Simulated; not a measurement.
The system is TePd.

```xyz
4
Lattice="4.1521 0.0000 0.0000 -2.0760 3.5958 0.0000 0.0000 0.0000 5.6719" Properties=species:S:1:pos:R:3 pbc="T T T"
Te    2.0761    1.1986    4.2539
Te    0.0000    2.3972    1.4180
Pd    0.0000    0.0000    2.8359
Pd    0.0000    0.0000    0.0000
```

Base run:

- Program: an electronic-structure code
- Functional: r2SCAN
- Potentials or basis: built-in PAW
- Cutoff: 500 eV (not typed: the program's choice for these potentials)
- k mesh: 7 × 7 × 5
- Occupations: fermi-dirac, width 0.05 eV
- Spin: no spin polarisation

Its results: band gap on the k mesh none (metal or under the smearing width); pressure 3.1 GPa.

**Question.** The run is repeated on the same cell with these changes: functional from r2SCAN to PBEsol; cutoff from 500 eV (not typed: the program's choice for these potentials) to 420 eV (not typed: the program's choice for these potentials). What comes out?

**Answer.** Band gap on the k mesh none (metal or under the smearing width); pressure -0.7 GPa.

Caveats: spin-orbit coupling is left out, which moves the levels of the heavy elements; the PAW data sets come from PBE, with cores solved anew for the run's functional, which leaves a small shift of forces and pressure.

Wall-clock times with 4 atoms in the input: r2SCAN band structure, 16 s on 2 threads of AMD EPYC 7R43 (Zen 3); PBEsol band structure, 17 s on one thread of Intel Xeon at 2.3 GHz. Each time covers all that its run computed. The hosts were shared, and the program was a development build.
